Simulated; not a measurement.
**SrMoO4 under changes of volume**

One of the cells (14.644 Å³/atom); the others are scaled copies at fixed shape and fractional positions:

```xyz
12
Lattice="-2.7013 2.7013 6.0206 2.7013 -2.7013 6.0206 2.7013 2.7013 -6.0206" Properties=species:S:1:pos:R:3 pbc="T T T"
Mo    0.0000    0.0000    6.0206
Mo    2.7013    0.0000    3.0103
Sr    0.0000    0.0000    0.0000
Sr    0.0000    2.7013    3.0103
O     3.4383    1.2523    3.9579
O     1.2523   -0.7370    6.9682
O     1.9643   -1.2523    3.9579
O     1.4490    3.4383    0.9476
O     1.9643    1.4490   -0.9476
O     1.4490    0.7370    2.0626
O     0.7370    1.2523    5.0729
O     3.9537   -0.7370    2.0626
```

- Program: an electronic-structure code
- Functional: PBE
- Potentials or basis: built-in PAW
- Cutoff: 420 eV (not typed: the program's choice for these potentials)
- k mesh: 7 × 7 × 7
- Occupations: fermi-dirac, width 0.05 eV
- Spin: no spin polarisation

```tsv
volume (Å³/atom)	energy over the lowest point (meV/atom)	pressure (GPa)	gap on the mesh (eV)	largest force (eV/Å)
13.766	?	?	?	?
14.059	86.61	19.0	4.35	3.637
14.351	55.77	14.8	4.24	2.999
14.644	32.36	10.9	4.15	2.405
14.937	15.68	7.4	4.05	1.851
15.230	5.07	4.2	3.95	1.336
15.523	0.00	1.4	3.86	0.856
```

Question: What does the run at 13.766 Å³/atom give?

Answer: Energy over the lowest point 125.66 meV/atom; pressure 23.8 GPa; gap on the mesh 4.45 eV; largest force 4.321 eV/Å.

Worked out: A Birch-Murnaghan fit of order 3 (a polynomial in V^(-2/3)) to the other rows has its minimum at 15.68 Å³/atom, just outside them, with B0 = V·E''(V) = 137 GPa and B' = 4.5 at fixed shape and positions, which overstates the stiffness. It gives 125.85 meV/atom at 13.766 Å³/atom, against the run's 125.66, and -dE/dV = 23.9 GPa, against 23.8. A straight line through the other rows of the gap, of slope -4.93 eV per unit of ln V (its deformation potential), extrapolates to 4.45 eV, against the run's 4.45.

Energies are extrapolated to zero smearing.

Caveats: odd divisions of the mesh miss points on the zone boundary, where band edges often lie, so the gap on the mesh can be too wide; forces of over 1 eV/Å show positions far from the minimum, so gaps and moduli don't describe the material at rest (some runs).

A mesh can miss the band edges. Spin-orbit coupling on Mo, Sr is left out.

Timing: 7 timed runs behind this (PBE single point; inputs of 12 atoms) took 5.9 to 11 s of wall time each (median 6.8 s), on 4 threads of Arm Neoverse V2. Launch command: `dft run input.yaml --threads 4 --pin off --max-ram 11264MiB --backend cpu --events-out ev --progress --plain --runs-dir out`. The hosts were shared with other jobs. The program was a development build.
